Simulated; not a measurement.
## How CaF2 relaxes around defects on F sites

Host: CaF2 (fluorite type, Fm-3m), a computed cell from the Materials Project. Each run holds one defect in a supercell and relaxes the ions at the host's lattice; DFT with the program (plane waves and PAW, scalar-relativistic, PBE). Charged cells have a uniform background.

Question: Which defects push their neighbours away, and which pull them in?

Answer: 

```
  defect  cell charge  atoms in the cell  neighbours in the host (Å)  after relaxing (Å)  change (%)  gap on the mesh (eV)
 vacancy           +1                 23                4 Ca at 2.39                2.49        +4.4                   6.5
 H for F            0                 24                4 Ca at 2.39                2.39        +0.1                   5.3
 S for F           -1                 24                4 Ca at 2.39                2.49        +4.4                   4.5
Te for F           -1                 24                4 Ca at 2.39                2.62        +9.8                   3.9
 I for F            0                 24                4 Ca at 2.39                2.65       +10.9                   5.6
```

The neighbours move outwards for vacancy (+1), S for F (-1), Te for F (-1) and I for F. The widest shell is that of I for F (+10.9 %), the tightest that of H for F (+0.1 %).

The perfect cells hold 24 atoms, so the defects feel their images. The calculated pressure of the neutral cells reaches 10 GPa. The atoms started on their sites, so minima off the site may be missed. Runs in which the defect rebuilt its surroundings (a neighbour moved by more than 0.75 Å, or the shell split) are left out, so the table shows the tamer cases.

Time and hardware: 5 timed runs behind this (inputs of 23 to 24 atoms) took 32 to 89 s of wall time each (median 60 s), on one thread of various Arm Neoverse and Intel Xeon processors. Launch command: `dft run input.yaml --threads 1 --pin off --max-ram 2560MiB --backend cpu --events-out ev --progress --plain --runs-dir out`. The machines were shared, so the times are rough. The program was a development build.
